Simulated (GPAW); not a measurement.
# Cu2O (Cuprite) (Pn-3m) in GPAW: settings compared, part 2 of 2

GPAW 26.7.0. Earlier steps stand in the parts before.

## (3) Relaxation of cell and atoms, RPBE

The input, run.py:

```python
from ase import Atoms
from ase.filters import FrechetCellFilter
from ase.io import write
from ase.optimize import LBFGS
from gpaw import GPAW, PW

atoms = Atoms(['Cu', 'Cu', 'Cu', 'Cu', 'O', 'O'],
              cell=[[4.26, 0.0, 0.0],
                    [0.0, 4.26, 0.0],
                    [0.0, 0.0, 4.26]],
              scaled_positions=[[0.75, 0.25, 0.75],
                                [0.75, 0.75, 0.25],
                                [0.25, 0.75, 0.75],
                                [0.25, 0.25, 0.25],
                                [0.5, 0.5, 0.5],
                                [0.0, 0.0, 0.0]],
              pbc=True)

calc = GPAW(mode=PW(800),
            xc='RPBE',
            kpts={'size': (6, 6, 6), 'gamma': True},
            occupations={'name': 'fermi-dirac', 'width': 0.05},
            nbands=51,
            convergence={'density': 1e-05, 'forces': 0.0001},
            maxiter=150,
            txt='gpaw.txt')
atoms.calc = calc
opt = LBFGS(FrechetCellFilter(atoms), trajectory='relax.traj', logfile='-')
done = opt.run(fmax=0.02, steps=100)
calc.write('gs.gpw')
write('result.traj', atoms)
print('Converged:', done)
print('Cell:', atoms.cell.cellpar().round(4))
print('Volume:', round(atoms.get_volume(), 4))
print(atoms.get_scaled_positions().round(5))
```

Potentials or basis: the program's PAW data sets (release 1.2.1) made for this functional, pw.

On the command line:

```
> OMP_NUM_THREADS=1 python run.py
```

gpaw.txt:

```text
__  _  _
 | _ |_)|_||  |
 |__||  | ||/\| - 26.7.0

Input parameters:
  mode=PW(ecut=800.0),
  convergence={'density': 1e-05, 'forces': 0.0001},
  kpts=MonkhorstPack(size=(6, 6, 6), gamma=True),
  maxiter=150,
  nbands=51,
  occupations=Occupations(name='fermi-dirac', width=0.05),
  xc=XC(name='RPBE')

Diagonalizing LCAO Hamiltonian
Converting LCAO to pw mode
    .---------.
   /|         |
  / | Cu      |
 *  |         |
 |  |  O CuCu |
 |  .---------.
 | /Cu       /
 |/         /
 O---------*

Atoms  # Å, Bohr magnetons
|   | symbol |        x |        y |        z |    initial magnetic moments |
|---|--------|----------|----------|----------|-----------------------------|
| 0 |     Cu | 3.195000 | 1.065000 | 3.195000 | ( 0.0000,  0.0000,  0.0000) |
| 1 |     Cu | 3.195000 | 3.195000 | 1.065000 | ( 0.0000,  0.0000,  0.0000) |
| 2 |     Cu | 1.065000 | 3.195000 | 3.195000 | ( 0.0000,  0.0000,  0.0000) |
| 3 |     Cu | 1.065000 | 1.065000 | 1.065000 | ( 0.0000,  0.0000,  0.0000) |
| 4 |      O | 2.130000 | 2.130000 | 2.130000 | ( 0.0000,  0.0000,  0.0000) |
| 5 |      O | 0.000000 | 0.000000 | 0.000000 | ( 0.0000,  0.0000,  0.0000) |

Unit cell  # Å
| periodic |        x |        y |        z |  lengths |    angles |
|----------|----------|----------|----------|----------|-----------|
|      yes | 4.260000 | 0.000000 | 0.000000 | 4.260000 | 90.000000 |
|      yes | 0.000000 | 4.260000 | 0.000000 | 4.260000 | 90.000000 |
|      yes | 0.000000 | 0.000000 | 4.260000 | 4.260000 | 90.000000 |

Number of symmetries: 24
Symmetry operations  # r_c * U_cc + t_c -> r_c
|    | kind |            matrix            |
|----|------|------------------------------|
|  0 |  E   |  1, 0, 0,  0, 1, 0,  0, 0, 1 |
|  1 |  σ   |  1, 0, 0,  0, 0, 1,  0, 1, 0 |
|  2 |  σ   |  1, 0, 0,  0, 0,-1,  0,-1, 0 |
|  3 |  C2  |  1, 0, 0,  0,-1, 0,  0, 0,-1 |
|  4 |  σ   |  0, 1, 0,  1, 0, 0,  0, 0, 1 |
|  5 |  C3  |  0, 1, 0,  0, 0, 1,  1, 0, 0 |
|  6 |  C3  |  0, 1, 0,  0, 0,-1, -1, 0, 0 |
|  7 |  S4  |  0, 1, 0, -1, 0, 0,  0, 0,-1 |
|  8 |  C3  |  0, 0, 1,  1, 0, 0,  0, 1, 0 |
|  9 |  σ   |  0, 0, 1,  0, 1, 0,  1, 0, 0 |
| 10 |  S4  |  0, 0, 1,  0,-1, 0, -1, 0, 0 |
| 11 |  C3  |  0, 0, 1, -1, 0, 0,  0,-1, 0 |
| 12 |  C3  |  0, 0,-1,  1, 0, 0,  0,-1, 0 |
| 13 |  σ   |  0, 0,-1,  0, 1, 0, -1, 0, 0 |
| 14 |  S4  |  0, 0,-1,  0,-1, 0,  1, 0, 0 |
| 15 |  C3  |  0, 0,-1, -1, 0, 0,  0, 1, 0 |
| 16 |  S4  |  0,-1, 0,  1, 0, 0,  0, 0,-1 |
| 17 |  C3  |  0,-1, 0,  0, 0, 1, -1, 0, 0 |
| 18 |  C3  |  0,-1, 0,  0, 0,-1,  1, 0, 0 |
| 19 |  σ   |  0,-1, 0, -1, 0, 0,  0, 0, 1 |
| 20 |  C2  | -1, 0, 0,  0, 1, 0,  0, 0,-1 |
| 21 |  S4  | -1, 0, 0,  0, 0, 1,  0,-1, 0 |
| 22 |  S4  | -1, 0, 0,  0, 0,-1,  0, 1, 0 |
| 23 |  C2  | -1, 0, 0,  0,-1, 0,  0, 0, 1 |
[... 993 lines left out ...]
Gap: 0.383 eV
Transition (v -> c):
  (s=0, k=0, n=27, [0.00, 0.00, 0.00]) -> (s=0, k=0, n=28, [0.00, 0.00, 0.00])
No difference between direct/indirect transitions

Stress tensor  # eV/Ang^3
|         x |         y |         z |
|-----------|-----------|-----------|
| -0.000545 | -0.000000 |  0.000000 |
| -0.000000 | -0.000545 | -0.000000 |
|  0.000000 | -0.000000 | -0.000545 |

Forces  # eV/Ang
|        x |        y |        z |
|----------|----------|----------|
| -0.00001 |  0.00001 | -0.00001 |  # Cu   0
| -0.00001 | -0.00001 |  0.00001 |  # Cu   1
|  0.00001 | -0.00001 | -0.00001 |  # Cu   2
|  0.00001 |  0.00001 |  0.00001 |  # Cu   3
| -0.00000 | -0.00000 |  0.00000 |  # O    4
| -0.00000 |  0.00000 | -0.00000 |  # O    5

# Writing to gs.gpw (mode='')
```

stdout:

```text
Step          Energy          fmax
LBFGS:    0      -24.703682        0.816310
LBFGS:    1      -24.732823        0.753833
LBFGS:    2      -24.925065        0.073389
LBFGS:    3      -24.929416        0.007632
Converged: True
Cell: [ 4.3806  4.3806  4.3806 90.     90.     90.    ]
Volume: 84.064
[[0.75 0.25 0.75]
 [0.75 0.75 0.25]
 [0.25 0.75 0.75]
 [0.25 0.25 0.25]
 [0.5  0.5  0.5 ]
 [0.   0.   0.  ]]
```

What came out:

```yaml
Free_energy: -24.9294 eV
Relaxed_volume: 14.01 Å³/atom
Relaxed_cell: a = 4.381 Å, b = 4.381 Å, c = 4.381 Å, α = 90.00°, β = 90.00°, γ = 90.00°
Space_group_after_relaxing_to_0.05_Å: Pn-3m (No. 224)
Energy_gained_by_relaxing: 37.6 meV/atom
Ionic_steps: 4
Pressure_after_relaxing: 0.1 GPa
Band_gap_on_the_k_mesh: 0.38 eV, direct
```

Step by step:
| step | energy change (eV) | largest force (eV/Å) | pressure (GPa) | volume (Å³) |
| --- | --- | --- | --- | --- |
| 1 | 0.0000 | 0.0000 | 10.15 | 77.31 |
| 2 | -0.0291 | 0.0000 | 9.32 | 77.76 |
| 3 | -0.2213 | 0.0000 | 0.85 | 83.43 |
| 4 | -0.2256 | 0.0000 | 0.09 | 84.06 |

Final structure:
```cif
data_structure
_symmetry_space_group_name_H-M 'P 1'
_symmetry_Int_Tables_number 1
_cell_length_a 4.3806
_cell_length_b 4.3806
_cell_length_c 4.3806
_cell_angle_alpha 90.000
_cell_angle_beta 90.000
_cell_angle_gamma 90.000
_cell_volume 84.06
loop_
_atom_site_label
_atom_site_type_symbol
_atom_site_fract_x
_atom_site_fract_y
_atom_site_fract_z
_atom_site_occupancy
Cu1 Cu 0.75000 0.25000 0.75000 1
Cu2 Cu 0.75000 0.75000 0.25000 1
Cu3 Cu 0.25000 0.75000 0.75000 1
Cu4 Cu 0.25000 0.25000 0.25000 1
O1 O 0.50000 0.50000 0.50000 1
O2 O 0.00000 0.00000 0.00000 1
```

Caveat: with these Cu and Au data sets, volumes or pressures lay over 1.5 % or 2 GPa off other programs in two to four cells of ten; the real-space grid changes only in steps as the cell moves. Expect the measured gap to be larger: semilocal functionals such as RPBE lack the derivative discontinuity.
